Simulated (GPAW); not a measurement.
Runs of GPAW 26.7.0 on LaTe. It takes space group Fm-3m (No. 225, cubic). Conventional cell: a = 6.436 Å, b = 6.436 Å, c = 6.436 Å, α = 90.00°, β = 90.00°, γ = 90.00°. Around La (site symmetry m-3m) lie 6 Te at 3.22 Å. Around Te (site symmetry m-3m) lie 6 La at 3.22 Å. 

```tsv
task	level	potentials or basis	spin	cell	k mesh	smearing	optimizer	fmax	max steps	target pressure	convergence	gap on the mesh (eV)	pressure (GPa)
single point	PBE	GPAW PAW data sets (gpaw-data 1.2.1), pw	off	as given	7 × 7 × 7	gaussian 0.028 eV	-	-	-	-	-	none	1.3
single point	PBE	GPAW PAW data sets (gpaw-data 1.2.1), pw	off	as given	7 × 7 × 7	gaussian 0.026 eV	-	-	-	-	-	none	1.3
relaxation of cell and atoms	PBE	GPAW PAW data sets (gpaw-data 1.2.1), pw	off	relaxed to -2 GPa	7 × 7 × 7	fermi-dirac 0.05 eV	BFGS	0.02 eV/Å	100	-2 GPa	density=1e-05 forces=0.0001	none	-2.0
single point	PBE	GPAW PAW data sets (gpaw-data 1.2.1), pw	off	as given	7 × 7 × 7	gaussian 0.017 eV	-	-	-	-	-	none	1.3
band structure	r2SCAN	GPAW PAW data sets (gpaw-data 1.2.1), pw	off	as given	7 × 7 × 7	fermi-dirac 0.05 eV	-	-	-	-	-	-	1.7
single point	PBE	GPAW PAW data sets (gpaw-data 1.2.1), pw	off	as given	7 × 7 × 7	gaussian 0.025 eV	-	-	-	-	-	none	1.3
single point	PBE	GPAW PAW data sets (gpaw-data 1.2.1), pw	off	as given	7 × 7 × 7	gaussian 0.022 eV	-	-	-	-	-	none	1.3
band structure	LDA	the program's PAW data sets (release 1.2.1) made for this functional, pw	off	as given	7 × 7 × 7	fermi-dirac 0.05 eV	-	-	-	-	-	-	(a)
single point	PBE	GPAW PAW data sets (gpaw-data 1.2.1), pw	off	as given	7 × 7 × 7	gaussian 0.011 eV	-	-	-	-	-	none	1.3
single point	PBE	GPAW PAW data sets (gpaw-data 1.2.1), pw	off	as given	7 × 7 × 7	gaussian 0.027 eV	-	-	-	-	-	none	1.3
band structure	PBE	GPAW PAW data sets (gpaw-data 1.2.1), pw	SOC, no magnetisation	as given	5 × 5 × 5	fermi-dirac 0.05 eV	-	-	-	-	-	-	1.3
single point	PBE	GPAW PAW data sets (gpaw-data 1.2.1), pw	off	as given	7 × 7 × 7	gaussian 0.018 eV	-	-	-	-	-	none	1.3
```

Alike in all rows: cutoff (eV) 800.

Problem. Estimate the missing entries.

Solution. (a) -2.6.

Caveats: one-centre terms of the f shell are cut off; spin-orbit coupling is left out, which moves the levels of the heavy elements (some runs); the real-space grid changes only in steps as the cell moves (some runs); the PAW data sets were made with another functional, which shifts forces and pressure a little (some runs); spin-orbit coupling was added after a scalar SCF, so levels and gaps hold it while energy, forces, pressure and moments don't (some runs); this program's spin-orbit splittings come out too wide for heavy elements (some runs).

A k mesh can miss the band edges, and rows without SOC leave out spin-orbit coupling on La, Te.

A gap of «none» marks a metal or a gap under the smearing width.

Wall-clock times with 2 atoms in the input: PBE single point (8 runs), 30 to 31 s each; PBE cell relaxation, 1.9 min; PBE band structure, 2 min; LDA band structure, 2.2 min; r2SCAN band structure, 6.6 min. They ran on one thread of Arm Neoverse V1. Each time covers all that its run computed. The hosts were shared, so the times are rough.
